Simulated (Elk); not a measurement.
**Ga: equation of state with PBEsol**

Ga:

```
Ga
1.0
     1.45000   -4.06500    0.00000
     1.45000    4.06500    0.00000
     0.00000    0.00000    3.17000
Ga
2
Direct
  0.13300 0.86700 0.75000
  0.86700 0.13300 0.25000
```

This isn't the form of Ga at room conditions, which is orthorhombic.

* Program: Elk 11.2.3 (patched build)
* Task: equation of state
* Functional: PBEsol
* Potentials or basis: APW+lo converged
* rgkmax: 10
* k mesh: 10 × 10 × 8
* Occupations: fermi-dirac, width 0.05 eV
* Spin: no spin polarisation
* Muffin-tin radii: Ga 2.37 bohr
* gmaxvr: 20
* lmaxapw: 10
* lmaxo: 10
* nrmtscf: 1.5
* nxlo: 2
* lorbcnd: yes
* nempty: 8
* epspot: 1e-06
* epsengy: 1e-05
* maxscl: 120
* tforce: yes

```
Equilibrium volume                        : 18.00 Å³/atom
Bulk modulus at fixed shape and positions : 62 GPa
Pressure derivative of the bulk modulus   : 5.2
```

Energy against volume, from the lowest point:
| volume (Å³/atom) | energy (meV/atom) |
| --- | --- |
| 17.564 | 2.09 |
| 17.937 | 0.00 |
| 18.311 | 0.94 |
| 18.685 | 4.57 |
| 19.058 | 10.58 |
| 19.432 | 18.64 |
| 19.806 | 28.52 |

All runs of the series together: 23 min on 2 threads of Arm Neoverse V2 (shared host).

Caveat: the cell was scaled at fixed shape and fractional positions, which overstates the stiffness of a crystal with free parameters, most of all of layers and chains.
